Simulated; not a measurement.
Something may be wrong with this calculation of Fe2B.

File input.yaml:

```yaml
crystal:
  lattice:
    - [-2.5495, 2.5495, 2.12]
    - [2.5495, -2.5495, 2.12]
    - [2.5495, 2.5495, -2.12]
  atoms:
    - { symbol: Fe, position: [0.667, 0.833, 0.5], spin: 3.0 }
    - { symbol: Fe, position: [0.833, 0.333, 0.166], spin: 3.0 }
    - { symbol: Fe, position: [0.333, 0.167, 0.5], spin: 3.0 }
    - { symbol: Fe, position: [0.167, 0.667, 0.834], spin: 3.0 }
    - { symbol: B, position: [0.25, 0.25, 0.0] }
    - { symbol: B, position: [0.75, 0.75, 0.0] }
hamiltonian:
  xc: pbesol
  pseudopotentials: { kind: paw }
  hubbard: { sites: [{ species: Fe, l: d, u_eff: 40.0 }] }
magnetization:
  spin_polarized: true
kpoints:
  mp_grid: { grid: [8, 8, 8] }
scf:
  occupations: { method: fermi_dirac, width: 0.05 }
  max_iter: 50
output:
  forces: true
  stress: true
  eigenvalues: true
relax:
  f_tol: 0.01
  max_steps: 40
  cell: { stress_tol: 0.05 }
```

Potentials or basis: built-in PAW.

Run with:

```bash
$ dft run input.yaml --threads 2 --pin off --max-ram 5632MiB --backend cpu --events-out ev --progress --plain --runs-dir out
```

Output:

```text
Warning: RAYON_NUM_THREADS=2 ignored (pool sized by the plan → 2); use --threads N
The last accepted step is kept in <dir> (removed where the run ends without a failure and the disk answers)
Fe: projections on atomic orbitals take those of the free atom [Ne] 3s2 3p6 3d6 4s2, of charge +0.00 (hamiltonian.pseudopotentials.projection_atoms); the dataset's partial waves leave at most 1.1e-6 of an orbital's norm unspanned inside its sphere
[... 194 lines left out ...]
SCF iter   1: F=—  HF=-18059.076438 eV  |F-HF|=—  |Δ(HF+E_count)|=         —  Δρ=7.81e-3 (↑5.02e-3 ↓7.81e-3)  dr2=2.62e-2  dr2_m=3.76e-2  M=20.912 μB ∫|m|=21.294 μB  β_m=0.30  ethr=3.68e-5  ⟨swp⟩=3.7  Hψ=44534  notcnv=0  defer=7
preconditioner: auto → Kerker (q_TF=auto, 2.552 Å⁻¹)  [metal: Δε(μ)=0.008 eV  Ē_g=11.652 eV  σ=0.050 eV  W_gap=0.04  n_scr=18 (ndim 8)  ℏωp=15.4 eV  f_vac=0.000  D(μ)=2.20/eV (n_scr^D=12)]
spin=Collinear: Kerker preconditioning applied to the charge; magnetization (m = ρ↑ − ρ↓) channel mixes plain (no charge-response kernel on spin).
SCF iter   2: F=—  HF=-18059.083483 eV  |F-HF|=—  |Δ(HF+E_count)|=   7.05e-3  Δρ=5.49e-3 (↑3.49e-3 ↓5.49e-3)  dr2=1.42e-2  dr2_m=1.83e-2  M=20.906 μB ∫|m|=21.291 μB  β_m=0.65  ethr=3.68e-5  ⟨swp⟩=1.8  Hψ=6866  notcnv=0  defer=7
SCF iter   3: F=—  HF=-18059.091029 eV  |F-HF|=—  |Δ(HF+E_count)|=   7.55e-3  Δρ=4.11e-4 (↑2.91e-4 ↓4.11e-4)  dr2=3.75e-4  dr2_m=2.11e-5  M=20.891 μB ∫|m|=21.276 μB  β_m=0.82  ethr=2.03e-5  ⟨swp⟩=3.6  Hψ=11748  notcnv=0  defer=16
SCF iter   4: F=—  HF=-18059.091047 eV  |F-HF|=—  |Δ(HF+E_count)|=   1.81e-5  Δρ=9.80e-5 (↑8.58e-5 ↓9.80e-5)  dr2=3.67e-5  dr2_m=8.37e-7  M=20.892 μB ∫|m|=21.273 μB  β_m=0.86  ethr=5.35e-7  ⟨swp⟩=3.0  Hψ=9568  notcnv=0  defer=5
SCF iter   5: F=—  HF=-18059.091041 eV  |F-HF|=—  |Δ(HF+E_count)|=   5.99e-6  Δρ=2.79e-5 (↑2.79e-5 ↓2.43e-5)  dr2=2.48e-6  dr2_m=1.79e-7  M=20.892 μB ∫|m|=21.272 μB  β_m=0.93  ethr=5.24e-8  ⟨swp⟩=2.7  Hψ=8282  notcnv=0  defer=5
iter 6 did not close the SCF: its close was put off until two iterations running show no level that it waits for move by more than its bar (scf_convergence_deferred on its scf_iter line)
SCF iter   6: F=-18059.091040 eV  HF=-18059.091040 eV  |F-HF|=2.26e-8  |Δ(HF+E_count)|=   3.85e-7  Δρ=5.31e-6 (↑5.31e-6 ↓4.49e-6)  dr2=6.50e-8  dr2_m=6.50e-9  M=20.892 μB ∫|m|=21.272 μB  β_m=0.96  ethr=8.57e-10  ⟨swp⟩=23.6  Hψ=40464  notcnv=0
```

Task: What happened, and what is wrong with the input?

Result: The run was cut off at its time limit. The input holds a flaw that was put in on purpose: an enormous or negative U (hamiltonian.hubbard = {"sites": [{"species": "Fe", "l": "d", "u_eff": 40.0}]}).

The PBEsol cell relaxation behind this (6 atoms in its input) was stopped at its time limit after 4 min of wall time on 2 threads of Arm Neoverse V1, with a peak memory of 0.79 GiB. The host was shared, and the program was a development build.
